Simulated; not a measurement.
Method: DFT PBE, scalar-relativistic, plane waves, PAW. All cells share a 420 eV cutoff and Γ-centred k meshes spaced at most about 0.3 Å⁻¹ (2π included). No spin polarisation.

Temperature and zero-point effects are left out.

Two relaxed structures of Li3As:

A.

```
Li As
1.0
     4.36432    0.00000    0.00000
    -2.18216    3.77961    0.00000
     0.00000    0.00000    7.79185
Li As
6 2
Direct
  0.00000 0.00000 0.25000
  0.00000 0.00000 0.75000
  0.33333 0.66667 0.58463
  0.66667 0.33333 0.08463
  0.33333 0.66667 0.91537
  0.66667 0.33333 0.41537
  0.33333 0.66667 0.25000
  0.66667 0.33333 0.75000
```

B.

```
Li As
1.0
     0.00000    3.06571    3.06571
     3.06571    0.00000    3.06571
     3.06571    3.06571    0.00000
Li As
3 1
Direct
  0.50000 0.50000 0.50000
  0.25000 0.25000 0.25000
  0.75000 0.75000 0.75000
  0.00000 0.00000 0.00000
```

Question: Which is lower in energy, and by how much?

Answer: A is lower, by 23 meV/atom. A has the Na3As type, space group P6_3/mmc (No. 194), 16.1 Å³/atom and a gap of 0.65 eV on its mesh; B has the BiF3 (D0_3) type, space group Fm-3m (No. 225), 14.4 Å³/atom and a gap of 1.17 eV. Counting Li atoms around As (those within 1.25 times the shortest such distance or 1.15 times the sum of covalent radii, 1.27 where that leaves under three; a plus sign parts nearer from farther groups), A has As 11 and B has As 8+6. The lower one is the more open, so pressure narrows the difference. Origin: A, reached from a cell as deposited in COD, among other starts; B, invented.

Kohn–Sham gaps at this level usually fall short of measured ones. Cells relaxed within their symmetry can be saddle points.
